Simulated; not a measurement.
Input deck for the program, then the block of the output on the nuclei.

The cell is a computed structure from the Materials Project (it need not be an observed phase).

```yaml
crystal:
  lattice:
    - [9.787974, 0.0, 0.0]
    - [0.0, 4.418435, 3.413967]
    - [0.0, -4.418435, 3.413967]
  atoms:
    - { symbol: I, position: [0.0, 0.365969, 0.365969] }
    - { symbol: I, position: [0.5, 0.865969, 0.865969] }
    - { symbol: F, position: [0.160605, 0.179925, 0.383925] }
    - { symbol: F, position: [0.583705, 0.177803, 0.004523] }
    - { symbol: F, position: [0.916295, 0.677803, 0.504523] }
    - { symbol: F, position: [0.604599, 0.690265, 0.038565] }
    - { symbol: F, position: [0.395401, 0.038565, 0.690265] }
    - { symbol: F, position: [0.104599, 0.538565, 0.190265] }
    - { symbol: F, position: [0.895401, 0.190265, 0.538565] }
    - { symbol: F, position: [0.660605, 0.883925, 0.679925] }
    - { symbol: F, position: [0.0, 0.087224, 0.087224] }
    - { symbol: F, position: [0.083705, 0.504523, 0.677803] }
    - { symbol: F, position: [0.5, 0.587224, 0.587224] }
    - { symbol: F, position: [0.339395, 0.679925, 0.883925] }
    - { symbol: F, position: [0.839395, 0.383925, 0.179925] }
    - { symbol: F, position: [0.416295, 0.004523, 0.177803] }
kpoints:
  mp_grid: { grid: [2, 4, 4] }
scf:
  occupations: { method: fermi_dirac, width: 0.02 }
hamiltonian:
  xc: pbe
  pseudopotentials: { kind: paw }
output:
  forces: true
  stress: true
  populations: true
  efg: { quadrupole_moments_barn: { I: -0.68822 }, contact_densities: true }
```

```sh
dft run input.yaml --threads 1 --pin off --max-ram 2560MiB --backend cpu --events-out ev --progress --plain --runs-dir out
```

Of the output, the block on the nuclei alone is shown; the set-up, the SCF iterations, energies, forces and stress are cut. One atom of each set with nearly equal values is shown.

```
--- PAW observables at the nuclei: V_zz in 10²¹ V/m², potentials from the cell's mean, atoms counted from 1 ---
  atom   1  I  V_zz =    +6.499011   η = 0.0220   by run symmetry: allowed   C_q = -108.1506 MHz
            electrostatic potential = -8874.285652 V   contact ρ = 1603862.738123 e/Å³
  atom   3  F  V_zz =   +25.869297   η = 0.2758   by run symmetry: allowed
            electrostatic potential = -731.602385 V   contact ρ = 3131.023421 e/Å³
  atom   4  F  V_zz =   +25.806994   η = 0.2699   by run symmetry: allowed
            electrostatic potential = -731.630607 V   contact ρ = 3131.017679 e/Å³
  atom   6  F  V_zz =   +25.146410   η = 0.0739   by run symmetry: allowed
            electrostatic potential = -730.407112 V   contact ρ = 3131.504320 e/Å³
  atom  11  F  V_zz =   +25.836517   η = 0.2815   by run symmetry: allowed
            electrostatic potential = -731.602601 V   contact ρ = 3130.980997 e/Å³
```

The run took 48 s of wall time (48 s of CPU time) and 0.59 GiB at its peak, on 1 thread of Arm Neoverse V1 (aarch64; 8 cores open to the job, memory cap 2.5 GiB, no GPU), a shared host with a load of 0.4 a core.

Without spin–orbit coupling the gradients at and beside I can be off by some per cent, at some sites by more.
